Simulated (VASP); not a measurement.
Input of a VASP 6.6.1 run:

File INCAR:

```
PREC     = Accurate       # precision mode
ENCUT    = 520            # plane-wave cutoff, eV
EDIFF    = 1E-6           # SCF threshold, eV
ISMEAR   = 0              # smearing method
SIGMA    = 0.15           # smearing width, eV
LREAL    = False          # projectors in reciprocal space
LASPH    = True           # aspherical terms in the spheres
NELM     = 100            # most SCF steps
ALGO     = Fast           # electronic algorithm
ISIF     = 2              # what is computed and relaxed
LWAVE    = False          # write WAVECAR
LCHARG   = True           # write CHGCAR
GGA      = PS             # functional
LELF     = True           # ELF
LVHAR    = True         
NBANDS   = 12             # bands
```

The input KPOINTS:

```
Automatic mesh
0
Gamma
  20 20 20
```

POSCAR

```
Zr
1.0
    1.1931964574      2.9829911435      2.9829911435
    2.9829911435      1.1931964574      2.9829911435
    2.9829911435      2.9829911435      1.1931964574
Zr
1
Direct
    0.0000000000      0.0000000000      0.0000000000
```

Potentials or basis: VASP PAW PBE potentials, release 64 (Zr_sv).

Run with:

```console
$ cat potpaw_PBE.64/Zr_sv/POTCAR > POTCAR
$ mpirun -np 1 vasp_std > vasp.out
```

(1) Estimate the band gap on the k mesh.

(2) What does it give for the pressure?

## Answers

(1) none (metal or under the smearing width).

(2) 28.2 GPa.

Caveat: the pressure on the cell as given is tens of GPa; the PAW data sets were made with another functional, which shifts forces and pressure a little.

The PBEsol single point behind this took 4.9 min on one MPI rank of Intel Xeon 6975P-C (Granite Rapids). The host was shared with other jobs, which can slow a run.
